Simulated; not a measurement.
# All-electron card of ThAs

```
Th As
1.0
     0.00000    2.98600    2.98600
     2.98600    0.00000    2.98600
     2.98600    2.98600    0.00000
Th As
1 1
Direct
  0.00000 0.00000 0.00000
  0.50000 0.50000 0.50000
```

Atom numbers follow the list: Th1, As2.

The cell is COD entry 9008741, as deposited and not checked against the literature; nothing was relaxed.

Spin–orbit coupling is left out, though it moves levels of the heavy atoms by tenths of an eV or more.

Levels of theory: DFT, PBE, all-electron LAPW, scalar-relativistic; DFT, PBE, PAW with the program's default frozen-core files, scalar-relativistic.

For LAPW: a Γ-centred 11×11×11 k mesh, Fermi–Dirac smearing of 0.08 eV, basis error target 1 meV/atom, no spin polarisation. PAW takes a cutoff of 420 eV at this cell. The runs share mesh, smearing and spin set-up. Values come from LAPW unless marked.

```json
{
  "Density of states at the Fermi level (0.2 eV bin)": "1.42 states/eV per cell",
  "Band gap": "none: with an odd electron count and no spin polarisation the bands can't all be full, a metal in this set-up (spin order or a larger cell could open a gap)",
  "Volume per atom": "26.62 Å³"
}
```

Task: Give the computed value. Löwdin charges (with 0.04 e of the cell spilling out of the atomic basis, so their sizes and signs hang on that basis).

Result: Th1 0.26, As2 -0.22 e.

Task: Give the computed value. Pressure at this cell.

Result: 2.10 GPa.

Task: Bader charges (from the PAW run): what does the calculation give?

Result: Th1 +1.69, As2 -1.69 e.

Run times: of two timed runs behind this (inputs of 2 atoms), the shorter took 13 s of wall time and the longer 18 s, on one thread (processor not recorded). The program was a development build.
